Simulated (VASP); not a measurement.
# ZrB (Fm-3m) in VASP: further runs

The runs below take ZrB through equation of state, with PBE+D3(BJ).

Program: VASP 6.6.1. These are calculated values, not measurements. Logs are shortened: lines on timing, memory, paths and dates and some standing lists are left out, and cuts for length are marked.

## Step 1: Starting point

It takes space group Fm-3m (No. 225, cubic). The conventional cell has a = 4.862 Å, b = 4.862 Å, c = 4.862 Å, α = 90.00°, β = 90.00°, γ = 90.00°. Zr (site symmetry m-3m) is surrounded by 6 B at 2.43 Å. B (site symmetry m-3m) has 6 Zr at 2.43 Å as nearest neighbours.

## Step 2: Equation of state, PBE+D3(BJ), 13.79 Å³/atom (a relaxed cell with its volume scaled by 0.96)

INCAR

```
PREC     = Accurate       # precision mode
ENCUT    = 520            # plane-wave cutoff, eV
EDIFF    = 1E-7           # SCF threshold, eV
ISMEAR   = -1             # smearing method
SIGMA    = 0.05           # smearing width, eV
LREAL    = F              # projectors in reciprocal space
LASPH    = T              # aspherical terms in the spheres
NELM     = 80             # most SCF steps
ALGO     = Normal         # electronic algorithm
ISIF     = 2              # what is computed and relaxed
LWAVE    = F              # write WAVECAR
LCHARG   = F              # write CHGCAR
GGA      = PE             # functional
IVDW     = 12             # dispersion correction
```

KPOINTS

```
Automatic mesh
0
Gamma
  8 8 8
```

POSCAR

```
ZrB                                     
1.0
   -0.0000000000      2.3980924787      2.3980924787
    2.3980924787     -0.0000000000      2.3980924787
    2.3980924787      2.3980924787      0.0000000000
  Zr              B             
     1     1
Direct
     0.0000000000000000    0.0000000000000000    0.0000000000000000
     0.5000000000000000    0.5000000000000000    0.5000000000000000
```

Potentials or basis: VASP PAW PBE potentials, release 64 (Zr_sv, B).

Run with:

```sh
$ cat potpaw_PBE.64/Zr_sv/POTCAR potpaw_PBE.64/B/POTCAR > POTCAR
$ mpirun -np 1 vasp_std > vasp.out
```

OUTCAR:

```text
PREC = Accurate
   ENCUT = 520
   EDIFF = 1E-7
   ISMEAR = -1
   LREAL = F
   LASPH = T
   NELM = 80
   ISIF = 2
   GGA = PE
   IVDW = 12
 IVDW          = 12

 ion  position               nearest neighbor table
   1  0.000  0.000  0.000-   2 2.40   2 2.40   2 2.40   2 2.40   2 2.40   2 2.40
   2  0.500  0.500  0.500-   1 2.40   1 2.40   1 2.40   1 2.40   1 2.40   1 2.40

  LATTYP: Found a face centered cubic cell.
 ALAT       =     4.7961849574

  Lattice vectors:

 A1 = (   0.0000000000,   2.3980924787,   2.3980924787)
 A2 = (   2.3980924787,   0.0000000000,   2.3980924787)
 A3 = (   2.3980924787,   2.3980924787,   0.0000000000)

Analysis of symmetry for initial positions (statically):
=====================================================================
 Subroutine PRICEL returns:
 Original cell was already a primitive cell.

 Routine SETGRP: Setting up the symmetry group for a
 face centered cubic supercell.

 Subroutine GETGRP returns: Found 48 space group operations
 (whereof 48 operations were pure point group operations)
 out of a pool of 48 trial point group operations.

The static configuration has the point symmetry O_h .

Analysis of symmetry for dynamics (positions and initial velocities):
=====================================================================
 Subroutine PRICEL returns:
 Original cell was already a primitive cell.

 Routine SETGRP: Setting up the symmetry group for a
 face centered cubic supercell.

 Subroutine GETGRP returns: Found 48 space group operations
 (whereof 48 operations were pure point group operations)
 out of a pool of 48 trial point group operations.

The dynamic configuration has the point symmetry O_h .

 Subroutine INISYM returns: Found 48 space group operations
 (whereof 48 operations are pure point group operations),
 and found     1 'primitive' translations

----------------------------------------------------------------------------------------

                                     Primitive cell

  volume of cell :      27.5821

  direct lattice vectors                    reciprocal lattice vectors
     0.000000000  2.398092479  2.398092479    -0.208499048  0.208499048  0.208499048
     2.398092479  0.000000000  2.398092479     0.208499048 -0.208499048  0.208499048
     2.398092479  2.398092479  0.000000000     0.208499048  0.208499048 -0.208499048

  length of vectors
     3.391414907  3.391414907  3.391414907     0.361130945  0.361130945  0.361130945

  position of ions in fractional coordinates (direct lattice)
     0.000000000  0.000000000  0.000000000
     0.500000000  0.500000000  0.500000000

  ion indices of the primitive-cell ions
   primitive index   ion index
                 1           1
                 2           2

----------------------------------------------------------------------------------------

 KPOINTS: Automatic mesh

Automatic generation of k-mesh.
 Grid dimensions read from file:
 generate k-points for:    8    8    8

 Generating k-lattice:

  Cartesian coordinates                     Fractional coordinates (reciprocal lattice)
    -0.026062381  0.026062381  0.026062381     0.125000000  0.000000000  0.000000000
     0.026062381 -0.026062381  0.026062381     0.000000000  0.125000000  0.000000000
     0.026062381  0.026062381 -0.026062381     0.000000000  0.000000000  0.125000000

  Length of vectors
     0.045141368  0.045141368  0.045141368

  Shift w.r.t. Gamma in fractional coordinates (k-lattice)
     0.000000000  0.000000000  0.000000000

 Subroutine IBZKPT returns following result:
 ===========================================

 Found     29 irreducible k-points:

 Following reciprocal coordinates:
            Coordinates               Weight
  0.000000  0.000000  0.000000      1.000000
  0.125000  0.000000  0.000000      8.000000
  0.250000  0.000000  0.000000      8.000000
  0.375000  0.000000  0.000000      8.000000
  0.500000  0.000000  0.000000      4.000000
  0.125000  0.125000  0.000000      6.000000
[... 16 lines left out ...]
  0.500000  0.250000  0.125000     48.000000
 -0.375000  0.250000  0.125000     24.000000
 [... further k-points ...]
   k-points           NKPTS =     29   k-points in BZ     NKDIM =     29   number of bands    NBANDS=     11
   number of dos      NEDOS =    301   number of ions     NIONS =      2
   total plane-waves  NPLWV =  21952
   dimension x,y,z NGX =    28 NGY =   28 NGZ =   28
   dimension x,y,z NGXF=    56 NGYF=   56 NGZF=   56
   ions per type =               1   1
   NGX,Y,Z   is equivalent  to a cutoff of  13.73, 13.73, 13.73 a.u.
   NGXF,Y,Z  is equivalent  to a cutoff of  27.45, 27.45, 27.45 a.u.
 SYSTEM =  unknown system
   PREC   = accura    normal or accurate (medium, high low for compatibility)
   ISTART =      0    job   : 0-new  1-cont  2-samecut
   ICHARG =      2    charge: 1-file 2-atom 10-const
   ISPIN  =      1    spin polarized calculation?
   LNONCOLLINEAR =      F non collinear calculations
   LSORBIT =      F    spin-orbit coupling
   LASPH  =      T    aspherical Exc in radial PAW
   ENCUT  =  520.0 eV  38.22 Ry    6.18 a.u.   6.31  6.31  6.31*2*pi/ulx,y,z
   NELM   =     80;   NELMIN=  2; NELMDL= -5     # of ELM steps
   EDIFF  = 0.1E-06   stopping-criterion for ELM
   LREAL  =      F    real-space projection
   EDIFFG = 0.1E-05   stopping-criterion for IOM
   NSW    =      0    number of steps for IOM
   IBRION =     -1    ionic relax: 0-MD 1-quasi-New 2-CG
   NFREE  =      0    steps in history (QN), initial steepest desc. (CG)
   ISIF   =      2    stress and relaxation
   ISYM   =      2    0-nonsym 1-usesym 2-fastsym
   POTIM  = 0.5000    time-step for ionic-motion
   TEBEG  =    0.0;   TEEND  =   0.0 temperature during run
   PSTRESS=    0.0 pullay stress
   NELECT =      15.0000    total number of electrons
   NUPDOWN=      -1.0000    fix difference up-down
   EMIN   =  10.00;   EMAX   =-10.00  energy-range for DOS
   EFERMI =   0.00;   METHOD = LEGACY
   ISMEAR =    -1;   SIGMA  =   0.05  broadening in eV -4-tet -1-fermi 0-gaus
   EFERMI_NEDOS =   21; number of points for ismear=-14 and -15
   IALGO  =     38    algorithm
   IMIX   =      4    mixing-type and parameters
     AMIX     =   0.40;   BMIX     =  1.00
     AMIX_MAG =   1.60;   BMIX_MAG =  1.00
  volume/ion in A,a.u.               =      13.79        93.07
  Fermi-wavevector in a.u.,A,eV,Ry     =   1.336275  2.525194 24.295000  1.785632
  Thomas-Fermi vector in A             =   2.464915
   LORBIT       =      0    0 simple, 1 ext, 2 COOP (PROOUT), +10 PAW based schemes
   GGA     = PE    functional components
   LHFCALC =     F    Hartree Fock is set to
   AEXX    =    0.0000 exact exchange contribution
   IVDW    =    12    specifies the selected vdW correction
   LEPSILON=     F    determine dielectric tensor
   LRPA    =     F    only Hartree local field effects (RPA)
 non-spin polarized calculation
  energy-cutoff  :      520.00
  volume of cell :       27.58
 maximum number of plane-waves:       754
 NGX is ok and might be reduce to    28
   NGX = 13   NGY = 13   NGZ = 13

 number of electron      15.0000000 magnetization

 Free energy of the ion-electron system (eV)
  ---------------------------------------------------
  ext. energy  EPLUGINS =         0.00000000
  ---------------------------------------------------
  free energy    TOTEN  =       -15.93145041 eV

  energy without entropy =      -15.92075625  energy(sigma->0) =      -15.92610333

 E-fermi :   8.1127     XC(G=0): -11.7813

 val. band max:        8.0645502870   @ k =   0.5000   0.2500   0.0000
 cond. band min:       8.1640826836   @ k =   0.3750   0.2500   0.1250
 fundamental gap:      0.0995323966
 Fermi energy:         8.1126948353

 k-point     1 :       0.0000    0.0000    0.0000
  band No.  band energies     occupation
      1     -39.0993      2.00000
      2     -16.8986      2.00000
      3     -16.8986      2.00000
      4     -16.8986      2.00000
      5      -0.0880      2.00000
      6       9.9085      0.00000
      7       9.9085      0.00000
      8       9.9085      0.00000
      9      11.4551      0.00000
     10      11.4552      0.00000
     11      11.6780      0.00000

 k-point     2 :       0.1250    0.0000    0.0000
  band No.  band energies     occupation
      1     -39.0878      2.00000
      2     -17.0049      2.00000
      3     -16.9090      2.00000
      4     -16.9090      2.00000
      5       0.2846      2.00000
      6       8.8863      0.00000
      7       9.3550      0.00000
      8       9.3550      0.00000
      9      10.5440      0.00000
     10      10.5440      0.00000
     11      12.1051      0.00000

 k-point     3 :       0.2500    0.0000    0.0000
  band No.  band energies     occupation
      1     -39.0600      2.00000
      2     -17.2532      2.00000
      3     -16.9340      2.00000
      4     -16.9340      2.00000
      5       1.2879      2.00000
      6       7.2190      2.00000
      7       8.0029      1.79981
      8       8.0029      1.79981
      9      11.3859      0.00000
     10      11.3859      0.00000
     11      12.6288      0.00000

 k-point     4 :       0.3750    0.0000    0.0000
  band No.  band energies     occupation
      1     -39.0320      2.00000
      2     -17.4908      2.00000
      3     -16.9588      2.00000
      4     -16.9588      2.00000
      5       2.6496      2.00000
      6       5.6155      2.00000
      7       7.1290      2.00000
      8       7.1290      2.00000
      9      12.6032      0.00000
     10      12.6032      0.00000
     11      13.5072      0.00000

 k-point     5 :       0.5000    0.0000    0.0000
  band No.  band energies     occupation
      1     -39.0203      2.00000
      2     -17.5864      2.00000
      3     -16.9690      2.00000
      4     -16.9690      2.00000
      5       4.1085      2.00000
      6       4.1230      2.00000
      7       6.8328      2.00000
      8       6.8328      2.00000
      9      13.2862      0.00000
     10      13.2862      0.00000
     11      14.6869      0.00000
[... 211 lines left out ...]
 k-point    21 :       0.5000    0.5000    0.0000
  band No.  band energies     occupation
      1     -38.9938      2.00000
      2     -17.5172      2.00000
      3     -17.1389      2.00000
      4     -17.1389      2.00000
      5       1.8273      2.00000
      6       7.1789      2.00000
      7       7.4675      2.00000
      8      10.3272      0.00000
      9      10.3272      0.00000
     10      13.0103      0.00000
     11      14.2953      0.00000

 k-point    22 :       0.3750    0.2500    0.1250
  band No.  band energies     occupation
      1     -39.0391      2.00000
      2     -17.3032      2.00000
      3     -17.0660      2.00000
      4     -16.9730      2.00000
      5       1.8994      2.00000
      6       6.3229      2.00000
      7       7.6560      1.99978
      8       8.1641      0.52704
      9      10.5965      0.00000
     10      12.9396      0.00000
     11      14.1054      0.00000

 k-point    23 :       0.5000    0.2500    0.1250
  band No.  band energies     occupation
      1     -39.0165      2.00000
      2     -17.4313      2.00000
      3     -17.1346      2.00000
      4     -17.0085      2.00000
      5       2.8007      2.00000
      6       5.5908      2.00000
      7       7.1682      2.00000
      8       7.5930      1.99994
      9      11.5603      0.00000
     10      13.5706      0.00000
     11      14.3231      0.00000

 k-point    24 :      -0.3750    0.2500    0.1250
  band No.  band energies     occupation
      1     -39.0071      2.00000
      2     -17.4869      2.00000
      3     -17.1531      2.00000
      4     -17.0296      2.00000
      5       3.2833      2.00000
      6       5.1701      2.00000
      7       7.0862      2.00000
      8       7.3919      2.00000
      9      12.6981      0.00000
     10      12.7909      0.00000
     11      14.2871      0.00000

 [... further k-points ...]

------------------------ aborting loop because EDIFF is reached ----------------------------------------

 Edisp (eV)   -0.81803

 E8    (eV) :    -0.3819

  FORCE on cell =-STRESS in cart. coord.  units (eV):
  Direction    XX          YY          ZZ          XY          YZ          ZX
  --------------------------------------------------------------------------------------
  -------------------------------------------------------------------------------------
  Total       1.28878     1.28878     1.28878     0.00000     0.00000     0.00000
  in kB      74.86216    74.86216    74.86216     0.00000     0.00000     0.00000
  external pressure =       74.86 kB  Pullay stress =        0.00 kB

 VOLUME and BASIS-vectors are now :
 -----------------------------------------------------------------------------
  energy-cutoff  :      520.00
  volume of cell :       27.58
      direct lattice vectors                 reciprocal lattice vectors
     0.000000000  2.398092479  2.398092479    -0.208499048  0.208499048  0.208499048
     2.398092479  0.000000000  2.398092479     0.208499048 -0.208499048  0.208499048
     2.398092479  2.398092479  0.000000000     0.208499048  0.208499048 -0.208499048

 POSITION                                       TOTAL-FORCE (eV/Angst)
 -----------------------------------------------------------------------------------
      0.00000      0.00000      0.00000         0.000000      0.000000      0.000000
      2.39809      2.39809      2.39809         0.000000     -0.000000     -0.000000
 -----------------------------------------------------------------------------------
    total drift:                               -0.000000      0.000000      0.000000

  FREE ENERGIE OF THE ION-ELECTRON SYSTEM (eV)
  ---------------------------------------------------
  free  energy   TOTEN  =       -16.7494847272 eV

  energy  without entropy=      -16.7387905740  energy(sigma->0) =      -16.74413765
```

Wall time 10 s (1 thread of Intel Xeon Platinum 8259CL at 2.50GHz (Skylake/Cascade Lake), shared host); peak memory 0.17 GiB.

Results:

- Free energy: -16.7495 eV
- Pressure: 7.5 GPa
- Band gap on the k mesh: none (metal or under the smearing width)
- Dispersion energy per atom: -0.409 eV

Caveat: pairwise dispersion overbinds metals, which lowers pressure and volume.

## Step 3: Equation of state, PBE+D3(BJ), 14.08 Å³/atom (a relaxed cell with its volume scaled by 0.98)

INCAR is that of step 2.

KPOINTS is that of step 2.

POSCAR

```
ZrB                                     
1.0
   -0.0000000000      2.4146315701      2.4146315701
    2.4146315701     -0.0000000000      2.4146315701
    2.4146315701      2.4146315701      0.0000000000
  Zr              B             
     1     1
Direct
     0.0000000000000000    0.0000000000000000    0.0000000000000000
     0.5000000000000000    0.5000000000000000    0.5000000000000000
```

Potentials or basis: VASP PAW PBE potentials, release 64 (Zr_sv, B).

Run with:

```sh
$ cat potpaw_PBE.64/Zr_sv/POTCAR potpaw_PBE.64/B/POTCAR > POTCAR
$ mpirun -np 1 vasp_std > vasp.out
```

Wall time 11 s (1 thread of Intel Xeon Platinum 8259CL at 2.50GHz (Skylake/Cascade Lake), shared host); peak memory 0.17 GiB.

It converged, with:

- Free energy: -16.7696 eV
- Pressure: 3.6 GPa
- Band gap on the k mesh: none (metal or under the smearing width)
- Dispersion energy per atom: -0.400 eV

Caveat: pairwise dispersion overbinds metals, which lowers pressure and volume.

## Step 4: Equation of state, PBE+D3(BJ), 14.37 Å³/atom

INCAR is that of step 3.

KPOINTS is that of step 3.

POSCAR

```
ZrB                                     
1.0
   -0.0000000000      2.4309471432      2.4309471432
    2.4309471432     -0.0000000000      2.4309471432
    2.4309471432      2.4309471432      0.0000000000
  Zr              B             
     1     1
Direct
     0.0000000000000000    0.0000000000000000    0.0000000000000000
     0.5000000000000000    0.5000000000000000    0.5000000000000000
```

Run with:

```sh
$ cat potpaw_PBE.64/Zr_sv/POTCAR potpaw_PBE.64/B/POTCAR > POTCAR
$ mpirun -np 1 vasp_std > vasp.out
```

Wall time 11 s (1 thread of Intel Xeon Platinum 8259CL at 2.50GHz (Skylake/Cascade Lake), shared host); peak memory 0.17 GiB.

The run converged. Its results:

- Free energy: -16.7763 eV
- Pressure: 0.0 GPa
- Band gap on the k mesh: none (metal or under the smearing width)
- Dispersion energy per atom: -0.392 eV

Caveat: pairwise dispersion overbinds metals, which lowers pressure and volume.

## Step 5: Equation of state, PBE+D3(BJ), 14.65 Å³/atom (a relaxed cell with its volume scaled by 1.02)

INCAR is that of step 4.

KPOINTS is that of step 4.

POSCAR

```
ZrB                                     
1.0
   -0.0000000000      2.4470466001      2.4470466001
    2.4470466001     -0.0000000000      2.4470466001
    2.4470466001      2.4470466001      0.0000000000
  Zr              B             
     1     1
Direct
     0.0000000000000000    0.0000000000000000    0.0000000000000000
     0.5000000000000000    0.5000000000000000    0.5000000000000000
```

Run with:

```sh
$ cat potpaw_PBE.64/Zr_sv/POTCAR potpaw_PBE.64/B/POTCAR > POTCAR
$ mpirun -np 1 vasp_std > vasp.out
```

Run time: 11 s. Hardware: 1 thread of Intel Xeon Platinum 8259CL at 2.50GHz (Skylake/Cascade Lake), shared host; peak memory 0.17 GiB.

Results (log left out):

* Free energy: -16.7710 eV
* Pressure: -3.2 GPa
* Band gap on the k mesh: none (metal or under the smearing width)
* Dispersion energy per atom: -0.384 eV

Caveat: pairwise dispersion overbinds metals, which lowers pressure and volume.

## Step 6: Equation of state, PBE+D3(BJ), 14.94 Å³/atom (a relaxed cell with its volume scaled by 1.04)

INCAR is that of step 5.

KPOINTS is that of step 5.

POSCAR

```
ZrB                                     
1.0
   -0.0000000000      2.4629369583      2.4629369583
    2.4629369583     -0.0000000000      2.4629369583
    2.4629369583      2.4629369583      0.0000000000
  Zr              B             
     1     1
Direct
     0.0000000000000000    0.0000000000000000    0.0000000000000000
     0.5000000000000000    0.5000000000000000    0.5000000000000000
```

Potentials or basis: VASP PAW PBE potentials, release 64 (Zr_sv, B).

Run with:

```sh
$ cat potpaw_PBE.64/Zr_sv/POTCAR potpaw_PBE.64/B/POTCAR > POTCAR
$ mpirun -np 1 vasp_std > vasp.out
```

Wall time 10 s (1 thread of Intel Xeon Platinum 8259CL at 2.50GHz (Skylake/Cascade Lake), shared host); peak memory 0.17 GiB.

Results (log left out):

| Item | Value |
| --- | --- |
| Free energy | -16.7546 eV |
| Pressure | -6.1 GPa |
| Band gap on the k mesh | none (metal or under the smearing width) |
| Dispersion energy per atom | -0.376 eV |

Caveat: pairwise dispersion overbinds metals, which lowers pressure and volume.

## Step 7: Equation of state, PBE+D3(BJ)

No new run: the results of the series are fitted here.

What came out:

- Equilibrium volume: 14.38 Å³/atom
- Bulk modulus: 168 GPa
- Pressure derivative of the bulk modulus: 3.9 (rough: it moves with the points fitted)

Energy against volume, from the lowest point:
```csv
volume (Å³/atom),energy (meV/atom)
13.791,13.43
14.078,3.37
14.366,0.00
14.653,2.69
14.940,10.86
```

## Step 8: The reference run

An earlier run on the cell as given: functional PBEsol; potentials or basis VASP PAW PBE potentials, release 64 (Zr_sv, B); cutoff 520 eV; k mesh 10 × 10 × 10; occupations fermi-dirac, width 0.05 eV; no spin polarisation.

* Pressure: 29.5 GPa
* Band gap on the k mesh: none (metal or under the smearing width)
